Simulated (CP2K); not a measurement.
Runs of CP2K 2026.2 on Al2O3. The typed cell holds 5 atoms: a = 2.884 Å, b = 2.884 Å, c = 9.337 Å, α = 90.00°, β = 90.00°, γ = 120.00°. The cell comes from a database or a generator and needn't be the stable form of this composition.

| potentials or basis | quickstep method | MIXING ALPHA | ADDED_MOS | CUTOFF of the grids | gap on the mesh (eV) | pressure (GPa) | largest force (eV/Å) |
| --- | --- | --- | --- | --- | --- | --- | --- |
| GTH_POTENTIALS Al GTH-PBE-q3, O GTH-PBE-q6; TZVP-MOLOPT-SR-GTH, TZVP-MOLOPT-GTH basis | GPW | 0.4 | [16] | 700 Ry | 4.73 | (c) | 0.75 |
| GTH_POTENTIALS Al GTH-PBE-q3, O GTH-PBE-q6; DZVP-MOLOPT-SR-GTH basis | GPW | 0.4 | [16] | 700 Ry | 4.74 | -0.3 | 0.71 |
| POTENTIAL_UZH Al GTH-PBE-q3, O GTH-PBE-q6; DZVP-MOLOPT-PBE-GTH basis | GPW | 0.4 | [16] | 700 Ry | (b) | 0.1 | 0.74 |
| POTENTIAL_UZH Al GTH-PBE-q3, O GTH-PBE-q6; ccGRB-D basis | GPW | 0.4 | [16] | 700 Ry | 5.07 | 4.0 | 0.92 |
| POTENTIAL_UZH Al GTH-PBE-q3, O GTH-PBE-q6; TZV2P-MOLOPT-PBE-GTH basis | GPW | 0.4 | [16] | 700 Ry | 4.76 | -0.8 | 0.72 |
| all electrons (GAPW); pob-TZVP-rev2 basis | GAPW | 0.2 | [16] | 500 Ry | 4.88 | 0.7 | 0.84 |
| POTENTIAL_UZH Al GTH-PBE-q3, O GTH-PBE-q6; TZVP-MOLOPT-PBE-GTH basis | GPW | 0.4 | [16] | 700 Ry | 4.70 | -0.4 | 0.71 |
| GTH_POTENTIALS Al GTH-PBE-q3, O GTH-PBE-q6; SZV-MOLOPT-SR-GTH basis | GPW | 0.4 | [8] | 700 Ry | 4.31 | 16.3 | 1.21 |
| all electrons (GAPW); pob-DZVP-rev2 basis | GAPW | 0.2 | [16] | 500 Ry | 5.14 | (a) | 1.09 |

Alike in all rows: task single point; level PBE; no spin polarisation; cell atoms moved 0.04 Å in one direction; k mesh 11 × 11 × 3; smearing fermi-dirac 0.05 eV.

Q: Fill in the values left out.

A: (a) 4.1; (b) 4.71; (c) -0.6.

Caveats: an odd mesh through Γ misses points on the zone boundary, where band edges often lie; the basis of atomic orbitals isn't converged, which shifts pressures, moduli and gaps; forces of over 1 eV/Å show positions far from the minimum, so gaps and moduli don't describe the material at rest (some runs); a minimal basis gives rough bond lengths, pressures and levels (some runs).

The runs don't all hold the same shells in valence.

Timing: 9 timed runs behind this (PBE single point; inputs of 5 atoms) took 25 s to 5.1 min of wall time each (median 84 s), on one thread of Arm Neoverse V1. Launch command: `OMP_NUM_THREADS=1 cp2k.psmp -i al2o3_scf.inp -o al2o3_scf.out`. The hosts were shared, so the times are rough.
